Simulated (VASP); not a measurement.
Set up this calculation in VASP 6.6.1, as the native input.

* Task: single point
* Functional: PBE
* Potentials or basis: VASP PAW PBE potentials, release 64 (Pb_d, Au)
* Cutoff: 520 eV
* k mesh: 6 × 6 × 6
* Occupations: gaussian, width 0.011 eV
* Spin: no spin polarisation
* Further INCAR settings: ALGO = Normal; EDIFF = 1e-06

The structure of PbAu2 lies in POSCAR:

```
PbAu2
1.0
    0.0000000000      3.9635000000      3.9635000000
    3.9635000000      0.0000000000      3.9635000000
    3.9635000000      3.9635000000      0.0000000000
Pb Au
2 4
Direct
    0.7500000000      0.7500000000      0.7500000000
    0.5000000000      0.5000000000      0.5000000000
    0.1250000000      0.6250000000      0.1250000000
    0.1250000000      0.1250000000      0.6250000000
    0.6250000000      0.1250000000      0.1250000000
    0.1250000000      0.1250000000      0.1250000000
```

These files were run (other wordings do the same):

INCAR

```
SYSTEM = PbAu2
  ALGO = Normal
  EDIFF = 1E-6
  ENCUT = 520
  GGA = PE
  ISIF = 2
  ISMEAR = 0
  LASPH = .TRUE.
  LCHARG = .TRUE.
  LELF = .TRUE.
  LREAL = .FALSE.
  LVHAR = .TRUE.
  LWAVE = .FALSE.
  NELM = 100
  PREC = Accurate
  SIGMA = 0.011
```

KPOINTS

```
k-points
0
G
  6 6 6
  0 0 0
```

Potentials or basis: VASP PAW PBE potentials, release 64 (Pb_d, Au).

Command:

```console
$ cat potpaw_PBE.64/Pb_d/POTCAR potpaw_PBE.64/Au/POTCAR > POTCAR
$ mpirun -np 1 vasp_std > vasp.out
```

Results of the run:

```
Pressure               : 7.1 GPa
Band gap on the k mesh : none (metal or under the smearing width)
```

Wall time 2.4 min on 1 thread of Intel(R) Xeon(R) Platinum 8175M CPU @ 2.50GHz (Skylake/Cascade Lake) (shared host), peak memory 0.29 GiB.
